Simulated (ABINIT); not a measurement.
Write the native input for ABINIT 10.8.3 (patched build) that does the following.

| Item | Value |
| --- | --- |
| Task | equation of state |
| Functional | PBE |
| Potentials or basis | JTH PAW PBE v2.0 |
| Cutoff | 463 eV |
| k mesh | 13 × 13 × 13 |
| Occupations | fermi-dirac, width 0.05 eV |
| Spin | collinear spin, ferromagnetic start |
| Starting moments | [3.0] μB |
| Fine-grid cutoff | 925.187 eV |
| Exchange and correlation inside the PAW spheres | full angular mesh (pawxcdev 0, this build's default; the released program takes 1) |

Fe:

```xyz
1
Lattice="-1.4430 1.4430 1.4430 1.4430 -1.4430 1.4430 1.4430 1.4430 -1.4430" Properties=species:S:1:pos:R:3 pbc="T T T"
Fe    0.0000    0.0000    0.0000
```

One way to write it, as run:

run.abi

```
ndtset 7
getwfk -1
scalecart1 3*0.9795861087
scalecart2 3*0.9864848297
scalecart3 3*0.9932883884
scalecart4 3*1.0000000000
scalecart5 3*1.0066227096
scalecart6 3*1.0131594038
scalecart7 3*1.0196128224

pp_dirpath "./"
pseudos "Fe.GGA_PBE-JTH.xml"

acell 4.7230856957 4.7230856957 4.7230856957
rprim
    -0.5773502692     0.5773502692     0.5773502692
     0.5773502692    -0.5773502692     0.5773502692
     0.5773502692     0.5773502692    -0.5773502692
ntypat 1
znucl 26
natom 1
typat 1
xred
     0.0000000000     0.0000000000     0.0000000000

ecut 17.0
pawecutdg 34.0

kptopt 1
ngkpt 13 13 13
nshiftk 1
shiftk 0.0 0.0 0.0

ixc 11

nband 13
occopt 3
tsmear 0.05 eV

nsppol 2
spinat
     0.0000000000     0.0000000000     3.0000000000

nstep 100
tolvrs 1.0e-9

iomode 3
prtwf 1
prtden 0
prteig 0
prtebands 0
enunit 2
```

Potentials or basis: JTH PAW PBE v2.0.

The run is started by

```sh
$ abinit run.abi > log 2>&1
```

Results of the run:

| Item | Value |
| --- | --- |
| Equilibrium volume | 11.25 Å³/atom (rough: see the caveat) |
| Bulk modulus | 195 GPa (rough) |

Caveat: the cutoff is too short for stress, so the log's stress isn't used; pressures at fixed basis lie under the slope of the energies; the fit is doubtful: noisy points or a state that changes with volume; the minimum lies near or beyond the end of the volumes run.

Wall time 97 s on 1 thread of Arm Neoverse V2 (shared host), peak memory 0.14 GiB.
